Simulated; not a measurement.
Task: a relaxation driven by ASE of YSi2, space group P6/mmm, with the Python package of the program (0.2.0). Give the script and its output. Use (first run): PBEsol, PAW, cutoff 550 eV, 5×5×4 k-points, Methfessel-Paxton smearing of 0.15 eV.

```
CELL_PARAMETERS angstrom
3.85000 0.00000 0.00000
-1.92500 3.33420 0.00000
0.00000 0.00000 4.14000
ATOMIC_POSITIONS crystal
Y 0.00000 0.00000 0.00000
Si 0.33333 0.66667 0.50000
Si 0.66667 0.33333 0.50000
```

`ase_relax_ysi2.py`:
```python
"""ASE drives the relaxation of YSi2."""

import warnings

import dft as az
from ase import Atoms
from ase.calculators.calculator import Calculator, all_changes
from ase.optimize import LBFGS
import numpy as np


class PlaneWaves(Calculator):
    implemented_properties = ["energy", "free_energy", "forces"]

    def calculate(self, atoms=None, properties=("energy",), system_changes=all_changes):
        super().calculate(atoms, properties, system_changes)
        bare = self.atoms.copy()
        bare.set_constraint()
        bare.set_momenta(None)
        job = (
            az.Crystal.from_ase(bare).calculation()
            .kpoints(5, 5, 4)
            .functional(az.Functional.PBESOL)
            .occupations("methfessel_paxton", width=0.15)
            .basis(550)
            .forces()
        )
        report = job.run(threads=1, pin="off").report
        self.results["free_energy"] = report["lagrangian_ev"]
        self.results["energy"] = report.get("lagrangian_sigma0_ev", report["lagrangian_ev"])
        self.results["forces"] = np.array(report["forces_ev_ang"])

warnings.simplefilter("ignore")
atoms = Atoms(
    ["Y", "Si", "Si"],
    cell=[(3.85, 0.0, 0.0), (-1.925, 3.3341978, 0.0), (0.0, 0.0, 4.14)],
    scaled_positions=[
        (0.0, 0.0, 0.0),
        (1 / 3, 2 / 3, 0.5),
        (2 / 3, 1 / 3, 0.5),
    ],
    pbc=True,
)
atoms.rattle(0.1, seed=37)
atoms.calc = PlaneWaves()
before = atoms.get_potential_energy(), atoms.get_volume()
optimiser = LBFGS(atoms, logfile=None)


def tell():
    fmax = np.linalg.norm(atoms.get_forces(), axis=1).max()
    print(f"step {optimiser.nsteps:2d}  E = {atoms.get_potential_energy():.5f} eV  fmax = {fmax:.4f}  V = {atoms.get_volume():.3f} A^3")


optimiser.attach(tell)
met = optimiser.run(fmax=0.03, steps=12)
print("threshold met:", bool(met), " energy gained:", round(before[0] - atoms.get_potential_energy(), 5), "eV")
print("cell lengths and angles:", np.round(atoms.cell.cellpar(), 3))
print(np.round(atoms.get_scaled_positions(), 4))
```

`python ase_relax_ysi2.py` gives:
```text
step  0  E = -5039.23993 eV  fmax = 4.0156  V = 53.144 A^3
step  1  E = -5039.57202 eV  fmax = 2.1456  V = 53.144 A^3
step  2  E = -5039.73122 eV  fmax = 0.4786  V = 53.144 A^3
step  3  E = -5039.73699 eV  fmax = 0.2767  V = 53.144 A^3
step  4  E = -5039.73970 eV  fmax = 0.1598  V = 53.144 A^3
step  5  E = -5039.74130 eV  fmax = 0.1174  V = 53.144 A^3
step  6  E = -5039.74169 eV  fmax = 0.0959  V = 53.144 A^3
step  7  E = -5039.74198 eV  fmax = 0.0616  V = 53.144 A^3
step  8  E = -5039.74212 eV  fmax = 0.0320  V = 53.144 A^3
step  9  E = -5039.74218 eV  fmax = 0.0241  V = 53.144 A^3
threshold met: True  energy gained: 0.50224 eV
cell lengths and angles: [  3.85   3.85   4.14  90.    90.   120.  ]
[[0.9999 0.0176 0.0189]
 [0.3324 0.684  0.5186]
 [0.6659 0.3507 0.518 ]]
```

Caveats:
- Total energies depend on the potentials; only differences at equal settings carry meaning. A total without «per atom» is that of the whole cell that was run.
- For a metal this k-point mesh is coarse: on a finer one energies can move by several to tens of meV an atom and pressures by half a GPa or more, differences at one mesh by less.
- The starting cell is as deposited in a crystallographic database; the results hold for this polymorph, which needn't be the stable one.
- Run time: 43 s on 1 thread of Arm Neoverse V2, with other jobs on the host, peak memory 0.49 GiB.
